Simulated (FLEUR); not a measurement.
# CoIr under changes of volume

One of the cells (12.708 Å³/atom); the others are scaled copies at fixed shape and fractional positions:

```
Ir Co
1.0
     2.67464    0.00000    0.00000
    -1.33732    2.31631    0.00000
     0.00000    0.00000    4.10252
Ir Co
1 1
Direct
  0.66667 0.33333 0.50000
  0.00000 0.00000 0.00000
```

The cell comes from a database or a generator and needn't be the stable form of this composition.

- Program: FLEUR MaX-R8.1 (later development tree)
- Functional: LDA
- Potentials or basis: all-electron
- Basis: FLAPW
- Kmax: 5.03 1/bohr
- k mesh: 11 × 11 × 7
- Occupations: fermi-dirac, width 0.05 eV
- Spin: collinear spin, ferromagnetic start
- Starting moments: [0.601, 2.0] μB

| volume (Å³/atom) | energy over the lowest point (meV/atom) | moment (μB per cell) |
| --- | --- | --- |
| 11.946 | 0.11 | 1.14 |
| 12.200 | 0.00 | 1.26 |
| 12.708 | 28.09 | 1.51 |
| 13.216 | 85.24 | 1.81 |
| 13.471 | ? | ? |

What does the run at 13.471 Å³/atom give?

Energy over the lowest point 122.49 meV/atom; moment 1.91 μB per cell.

Worked out: A Birch-Murnaghan fit of order 2 (a polynomial in V^(-2/3)) to the other rows has its minimum at 12.06 Å³/atom with B0 = V·E''(V) = 292 GPa at fixed shape and positions, which overstates the stiffness. It gives 123.64 meV/atom at 13.471 Å³/atom, against the run's 122.49. A parabola through the other rows of the moment, of slope 0.661 μB per Å³/atom there, extrapolates to 1.97 μB, against the run's 1.91.

Energies are extrapolated to zero smearing.

Time and hardware: 5 timed runs behind this (LDA equation of state; inputs of 2 atoms) needed 6.3 to 7.2 min of wall time each (median 6.8 min), on one thread of Arm Neoverse V2. Launch command: `inpgen -f crystal.txt -profile fastHighL; fleur_MPI`. The hosts were shared with other jobs.
